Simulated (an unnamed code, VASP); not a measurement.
**GaSe: VASP beside the unnamed code**

INCAR

```
PREC     = Accurate       # precision mode
ENCUT    = 500            # plane-wave cutoff, eV
EDIFF    = 1E-6           # SCF threshold, eV
ISMEAR   = 0              # smearing method
SIGMA    = 0.1            # smearing width, eV
LREAL    = F              # projectors in reciprocal space
LASPH    = T              # aspherical terms in the spheres
NELM     = 100            # most SCF steps
ALGO     = Normal         # electronic algorithm
ISIF     = 2              # what is computed and relaxed
LWAVE    = F              # write WAVECAR
LCHARG   = T              # write CHGCAR
GGA      = PE             # functional
LELF     = T              # ELF
LVHAR    = T            
NBANDS   = 17             # bands
```

File KPOINTS:

```
Automatic mesh
0
Gamma
  8 8 8
```

File POSCAR:

```
GaSe
1.0
    1.8870902652      1.0895120726      8.7046986292
   -1.8870902652      1.0895120726      8.7046986292
    0.0000000000     -2.1790241452      8.7046986292
Se Ga
2 2
Cartesian
    0.0000000000      0.0000000000     15.0410577612
    0.0000000000      0.0000000000     19.7859289216
    0.0000000000      0.0000000000     24.9008224579
    0.0000000000      0.0000000000      1.2224906610
```

The input input.yaml:

```yaml
crystal:
  lattice:
    - [1.8870902652, 1.0895120726, 8.7046986292]
    - [-1.8870902652, 1.0895120726, 8.7046986292]
    - [0.0, -2.1790241452, 8.7046986292]
  atoms:
    - { symbol: Se, position: [0.57597467, 0.57597467, 0.57597467] }
    - { symbol: Se, position: [0.75767237, 0.75767237, 0.75767237] }
    - { symbol: Ga, position: [0.95353952, 0.95353952, 0.95353952] }
    - { symbol: Ga, position: [0.04681344, 0.04681344, 0.04681344] }
hamiltonian:
  xc: pbe
  pseudopotentials: { kind: paw }
kpoints:
  mp_grid: { grid: [8, 8, 8] }
scf:
  occupations: { method: gaussian, width: 0.1 }
output:
  forces: true
  stress: true
  eigenvalues: true
  write_density: true
  write_potential: true
  elf: true
  volumetric_format: npy
```

Measurements of this composition are mostly on another form, of space group No. 187.

Alike in both runs: task single point; functional PBE; k mesh 8 × 8 × 8; occupations gaussian, width 0.1 eV; no spin polarisation.

|  | VASP | unnamed code |
| --- | --- | --- |
| version | VASP 6.6.1 | unnamed code |
| potentials or method | VASP PAW PBE potentials, release 64 (Se, Ga) | unnamed-code PAW |
| plane-wave cutoff (eV) | 500 | 420 |
| valence electrons in the cell | 18 | 58 |

The unnamed code gave:

- gap on the k mesh at the Fermi level (eV): 1.34
- least direct gap on the mesh (eV): 1.34
- pressure (GPa): 1.9
- largest component of the traceless stress (GPa): 0.00
- rms of the force components (eV/Å): 0.116

**Question.** Estimate VASP's values.

**Answer.** gap on the k mesh at the Fermi level (eV): 1.35; least direct gap on the mesh (eV): 1.35; pressure (GPa): 2.3; largest component of the traceless stress (GPa): 0.06; rms of the force components (eV/Å): 0.160.

Atom by atom the forces differ by 0.048 eV/Å (rms over components). The two sets of potentials don't hold the same shells in valence.

A k mesh can miss the band edges. Expect the measured gap to be larger: semilocal functionals such as PBE lack the derivative discontinuity.

Time and hardware:

|  | VASP | unnamed code |
| --- | --- | --- |
| wall time | not given | 10 s |
| run on | 1 core | 2 threads |
| processor | Intel Xeon Platinum 8559C (Emerald Rapids) | AMD EPYC 7R13 (Zen 3) |
| launch command | `mpirun -np 1 vasp_std > vasp.out` | `dft run input.yaml --threads 2 --pin off --max-ram 5632MiB --backend cpu --events-out ev --progress --plain --runs-dir out` |

Each run was timed once on a shared host, so it is rough. A time includes anything else that the run computed. The unnamed code was a development build.
